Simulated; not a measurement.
## From the elastic tensor of NbN at 18 GPa (stress–strain coefficients) to moduli and sound speeds

Level of theory: DFT LDA, scalar-relativistic, plane waves, PAW. Plane waves to 420 eV; Γ-centred k mesh 18×18×8; Fermi-Dirac smearing of 0.15 eV. No spin polarisation.

It takes space group P6_3/mmc (No. 194, hexagonal). Conventional cell: a = 2.899 Å, b = 2.899 Å, c = 5.391 Å, α = 90.00°, β = 90.00°, γ = 120.00°. Nb (site symmetry -6m2) is surrounded by 6 N at 2.15 Å. N (site symmetry -3m) is surrounded by 6 Nb at 2.15 Å.

In a metal, frequencies and elastic constants depend on the k mesh and the smearing, soft modes and shear constants most. Other phases may be more stable at this pressure.

Relaxed-ion constants (GPa, on the Cartesian axes of the calculation):
```
743.6 295.8 258.0   0.0   0.0   0.0
295.8 743.6 258.0   0.0   0.0   0.0
257.9 257.9 789.0   0.0   0.0   0.0
  0.0   0.0   0.0 265.4   0.0   0.0
  0.0   0.0   0.0   0.0 265.4   0.0
  0.0   0.0   0.0   0.0   0.0 223.9
```

Density 9.050 g/cm³; 4 atoms in 39.23 Å³.

The values that follow are for a polycrystal of randomly turned grains, by Hill's mean where one number stands.

With S = C⁻¹: B_V = (C11+C22+C33+2(C12+C13+C23))/9, G_V = (C11+C22+C33−C12−C13−C23+3(C44+C55+C66))/15, 1/B_R = S11+S22+S33+2(S12+S13+S23), 15/G_R = 4(S11+S22+S33−S12−S13−S23)+3(S44+S55+S66); Hill is their mean. Then v_l = √((B+4G/3)/ρ), v_t = √(G/ρ), v_m = [(2/v_t³+1/v_l³)/3]^(−1/3) and Θ = (ħ/k_B)·v_m·(6π²n/V)^(1/3) for n atoms in the volume V; E = 9BG/(3B+G), ν = (3B−2G)/(2(3B+G)) and A^U = 5G_V/G_R + B_V/B_R − 6.

```
Bulk modulus, Voigt / Reuss / Hill          : 433.3 / 433.3 / 433.3 GPa
Shear modulus, Voigt / Reuss / Hill         : 248.6 / 246.9 / 247.7 GPa
Young's modulus                             : 624 GPa
Poisson ratio                               : 0.260
Pugh ratio B/G                              : 1.75
Universal anisotropy index                  : 0.03
Longitudinal and transverse sound speeds    : 9185 and 5232 m/s
Debye temperature from the mean sound speed : 809 K
```

This form isn't the usual stable structure of the compound at low pressure.

Cost: 1 run of about 11 core-minutes, on Intel Xeon Processor @ 2.50GHz (Skylake/Cascade Lake) (shared hosts).